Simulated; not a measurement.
**MnSe: relaxation of cell and atoms with PBEsol**

MnSe:

```xyz
2
Lattice="0.0000 2.7343 2.7343 2.7343 0.0000 2.7343 2.7343 2.7343 0.0000" Properties=species:S:1:pos:R:3 pbc="T T T"
Se    2.7343    2.7343    2.7343
Mn    0.0000    0.0000    0.0000
```

The cell is a database's computed one.

| Quantity | Value |
| --- | --- |
| Program | unnamed code |
| Task | relaxation of cell and atoms |
| Functional | PBEsol |
| Potentials or basis | all-electron LAPW, scalar-relativistic |
| Basis error allowed | 0.001 eV/atom |
| k mesh | 8 × 8 × 8 |
| Occupations | fermi-dirac, width 0.05 eV |
| Spin | collinear spin, ferromagnetic start |
| Starting moments | [0.0, 4.0] μB |
| Target pressure | 10 GPa |

The relaxed volume is 15.80 Å³/atom, the relaxed cell is a = 3.549 Å, b = 3.549 Å, c = 3.549 Å, α = 60.00°, β = 60.00°, γ = 60.00° and the space group after relaxing (to 0.05 Å) is Fm-3m (No. 225). The energy change on relaxing (the enthalpy is what falls) is +17.1 meV/atom, the ionic steps are 7 and the pressure after relaxing is 10.0 GPa. The net moment is 3.88 μB per cell. The absolute moment is 3.89 μB per cell and the site moments are Se +0.07; Mn +3.63 μB.

Step by step:
```tsv
step	energy change (eV)	largest force (eV/Å)	volume (Å³)
1	0.0000	0.0000	40.89
2	-0.0746	0.0000	35.19
3	0.0683	0.0000	31.10
4	0.0236	0.0000	31.77
5	0.0353	0.0000	31.58
6	0.0342	0.0000	31.60
7	0.0342	0.0000	31.60
```

Final structure:
```yaml
crystal:
  lattice:
    - [0.00000, 2.50928, 2.50928]
    - [2.50928, 0.00000, 2.50928]
    - [2.50928, 2.50928, 0.00000]
  atoms:
    - { symbol: Se, position: [0.50000, 0.50000, 0.50000] }
    - { symbol: Mn, position: [0.00000, 0.00000, 0.00000] }
```

It took 15 s on 2 threads of AMD EPYC 9R45 96-Core Processor (Zen 5) (shared host), peak memory 0.46 GiB.

Caveat: the volume moved by over 15 %; a cell with one magnetic atom can't hold antiferromagnetic order, which such compounds often take.
